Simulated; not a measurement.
# Equation of state of ScPt

```
Sc Pt
1.0
     3.27000    0.00000    0.00000
     0.00000    3.27000    0.00000
     0.00000    0.00000    3.27000
Sc Pt
1 1
Direct
  0.50000 0.50000 0.50000
  0.00000 0.00000 0.00000
```

Conventional cell: a = 3.270 Å, b = 3.270 Å, c = 3.270 Å, α = 90.00°, β = 90.00°, γ = 90.00°. Around Sc (atom 1) lie 8 Pt at 2.83 Å. Pt (atom 2) is surrounded by 8 Sc at 2.83 Å.

The cell is COD entry 1537628, as deposited and not checked against the literature; nothing was relaxed.

Spin polarisation is left out, and whether a magnetic state lies lower isn't shown here.

No spin–orbit coupling, which matters for the heavy atoms here.

Methods: DFT, PBE, all-electron LAPW, scalar-relativistic; DFT, PBE, PAW with the program's default frozen-core files, scalar-relativistic.

For LAPW: a Γ-centred 10×10×10 k mesh, Fermi–Dirac smearing of 0.05 eV, basis error target 0.25 meV/atom, no spin polarisation. PAW takes a cutoff of 420 eV at this cell. The runs share mesh, smearing and spin set-up. Plane-wave (PAW) pressures include the program's estimate of the Pulay term.

The cell above is scaled evenly, with fractional coordinates and shape held.

```csv
V/V(cell),V (Å³/atom),"P, LAPW (GPa)","P, PAW (GPa)","free energy over the lowest listed, PAW (meV/atom)"
0.9500,16.609,13.61,13.60,56.5
0.9750,17.046,8.87,8.86,26.0
1.0000,17.483,4.69,4.69,7.7
1.0250,17.920,1.02,1.01,0.0
1.0500,18.357,-2.20,-2.21,1.7
```

Question: What do Birch–Murnaghan fits to the pressures give?

Answer: LAPW: V0 = 18.05 Å³/atom, B0 = 137 GPa, B0′ = 4.2; PAW: V0 = 18.05 Å³/atom, B0 = 137 GPa, B0′ = 4.3.

PAW's V0 lies -0.01 % from the all-electron value and its B0 0.0 %. Symmetry fixes shape and coordinates here, so this is the relaxed modulus.

Time and hardware: 10 timed runs behind this (inputs of 2 atoms) took 4.1 to 39 s of wall time each (median 21 s), on one thread (processor not recorded). The program was a development build.
